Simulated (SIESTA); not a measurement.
The system is Hf2AlSi.

```xyz
4
Lattice="3.8277 0.0000 0.0000 0.0000 1.8901 5.0427 0.0000 -1.8901 5.0427" Properties=species:S:1:pos:R:3 pbc="T T T"
Hf    0.0000    0.0000    1.4792
Hf    1.9138    0.0000    8.6111
Si    0.0000    0.0000    4.2477
Al    1.9138    0.0000    5.8327
```

The cell comes from a database or a generator and needn't be the stable form of this composition.

```yaml
Program: SIESTA 5.4.2
Task: single point
Functional: PBEsol
Potentials_or_basis: PseudoDojo 0.4 standard (PBEsol files)
Basis: DZP (energy shift 0.003 Ry; two zetas on semicore shells)
Grid_cutoff: 800 Ry
Energy_shift: 0.003 Ry
k_mesh: 7 × 8 × 8
Occupations: fermi-dirac, width 0.05 eV
Spin: no spin polarisation
```

On this cell: pressure -3.6 GPa; largest force 0.138 eV/Å; band gap on the k mesh none (metal or under the smearing width).

The same run follows on a disturbed copy (atoms moved at random, drawn with an rms of 0.05 Å):

```
Hf Si Al
1.0
     3.82768    0.00000    0.00000
     0.00000    1.89009    5.04267
     0.00000   -1.89009    5.04267
Hf Si Al
2 1 1
Direct
  0.99965 0.14907 0.14303
  0.50227 0.85689 0.85651
  0.99727 0.41391 0.43536
  0.50897 0.57450 0.57820
```

Problem. What does the disturbed cell give?

Solution. The energy (extrapolated to zero smearing) moves by +12.3 meV/atom; pressure -3.3 GPa; largest force 0.866 eV/Å; band gap on the k mesh none (metal or under the smearing width).

Forces on the atoms (eV/Å):
```
Hf   0.259 -0.257  0.354
Hf  -0.102 -0.245 -0.417
Si   0.394  0.339 -0.586
Al  -0.552  0.162  0.648
```

Stress tensor (GPa, compression positive):
```
-2.52 -0.01 -0.36
-0.01 -3.50 -0.02
-0.36 -0.02 -3.87
```

Caveats: short orbitals over semicore shells can move pressures by several GPa; the basis of atomic orbitals isn't converged, which shifts pressures, moduli and gaps.

Timing: of two timed runs behind this (PBEsol single point; inputs of 4 atoms), the shorter took 7.4 min of wall time and the longer 7.5 min, on one thread of Arm Neoverse V1. Launch command: `siesta < Hf2AlSi.fdf > Hf2AlSi.out 2>&1`. The hosts were shared with other jobs.
